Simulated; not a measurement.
**How stiff is this cell of Co3W?**

Cell: an entry of the Crystallography Open Database (COD) whose atoms were relaxed with PBE, the cell held.

```
Co W
1.0
     5.12000    0.00000    0.00000
    -2.56000    4.43405    0.00000
     0.00000    0.00000    4.12000
Co W
6 2
Direct
  0.83773 0.67546 0.25000
  0.16227 0.83773 0.75000
  0.32454 0.16227 0.25000
  0.16227 0.32454 0.75000
  0.83773 0.16227 0.25000
  0.67546 0.83773 0.75000
  0.33333 0.66667 0.25000
  0.66667 0.33333 0.75000
```

Atoms are numbered from 1 in the order listed; like atoms form one site, named after its first atom.

Computed with an electronic-structure code: DFT, PBE, plane waves and PAW, scalar-relativistic, collinear spin, 420 eV cutoff, Γ-centred 11×11×11 k-points, Fermi–Dirac smearing 0.05 eV. Start moments as typed (μB): 2 on each Co, none on the rest.

The cell is stretched along z (the third Cartesian axis of the run's cell), x and y held, and the ions relax again each time. Tension counts as positive.

| strain along z (%) | stress along z (GPa) | stress along x (GPa) |
| --- | --- | --- |
| -3 | -13.1 | -2.6 |
| -2 | -7.2 | -0.8 |
| -1 | -1.6 | 0.9 |
| 0 | 3.7 | 2.4 |
| +1 | 8.6 | 3.8 |
| +2 | 13.1 | 5.0 |
| +3 | ? | ? |

Problem. Estimate the row at +3 % from the others.

Solution. stress along z (GPa): 17.1; stress along x (GPa): 6.2. Worked: parabolas through the other 6 rows give 17.3 and 6.2 GPa at +3 %. Their slopes at zero strain are 506 GPa (the stiffness along z) and 145 GPa (the coupling of z to x). They hold at this cell, where the calculated pressure is -2.8 GPa.

All values belong to this cell and structure model. The run lost most of its start moments on Co; a state with other moments may lie lower. The magnetic order is the one that the run reached from its start moments, not necessarily the measured one (the real compound may not order at all).

Run times: 7 timed runs behind this (inputs of 8 atoms) took 2.4 to 4 min of wall time each (median 2.9 min), on one thread of Intel Xeon 6975P-C (Granite Rapids). Launch command: `dft run input.yaml --threads 1 --pin off --max-ram 3072MiB --backend cpu --events-out ev --progress --plain --runs-dir out`. The hosts were shared with other jobs. The program was a development build.
